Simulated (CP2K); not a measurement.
Crystal: TiBr2.

```xyz
3
Lattice="3.6290 0.0000 0.0000 -1.8145 3.1428 0.0000 0.0000 0.0000 6.4920" Properties=species:S:1:pos:R:3 pbc="T T T"
Br    1.8145    1.0476    4.8690
Br    0.0000    2.0952    1.6230
Ti    0.0000    0.0000    0.0000
```

- Program: CP2K 2026.2
- Task: single point
- Functional: PBEsol
- Potentials or basis: POTENTIAL_UZH Br GTH-PBE-q7, Ti GTH-PBE-q12; TZVP-MOLOPT-PBE-GTH basis
- Density cutoff: 6123 eV
- k mesh: 8 × 8 × 4
- Occupations: fermi-dirac, width 0.05 eV
- Spin: no spin polarisation

On this cell: pressure -3.6 GPa; largest force 0.226 eV/Å; band gap on the k mesh none (metal or under the smearing width).

The same run follows on a disturbed copy (atoms moved at random, drawn with an rms of 0.05 Å):

```
CELL_PARAMETERS angstrom
3.62900 0.00000 0.00000
-1.81450 3.14281 0.00000
0.00000 0.00000 6.49200
ATOMIC_POSITIONS crystal
Br 0.68035 0.33702 0.74900
Br 0.32742 0.64775 0.25329
Ti 0.00309 0.99564 0.99782
```

**Question.** What changes?

**Answer.** The energy (extrapolated to zero smearing) moves by +5.4 meV/atom; pressure -4.0 GPa; largest force 0.447 eV/Å; band gap on the k mesh none (metal or under the smearing width).

Forces in eV/Å, atoms in the order of the input:
```
Br  -0.087 -0.103  0.207
Br   0.024  0.163 -0.416
Ti   0.062 -0.060  0.224
```

Stress tensor (GPa, compression positive):
```
-5.32 -0.17  0.36
-0.17 -4.54  0.89
 0.36  0.89 -2.02
```

Caveats: the potentials were made for another functional, which shifts forces and pressure; the cell's inner coordinates are idealised or old, which leaves forces on the atoms; the basis of atomic orbitals isn't converged, which shifts pressures, moduli and gaps; semilocal functionals often make such compounds metallic where correlation or magnetic order opens a gap, which also shifts bond lengths; this functional lacks dispersion, which binds the layers, so the pressure and a relaxed spacing across them are unreliable (some runs).

Cost: of two timed runs behind this (PBEsol single point; inputs of 3 atoms), the shorter needed 26 s of wall time and the longer 34 s, on one thread of Arm Neoverse V2. Launch command: `OMP_NUM_THREADS=1 cp2k.psmp -i tibr2_scf.inp -o tibr2_scf.out`. The hosts were shared with other jobs, which can slow a run.
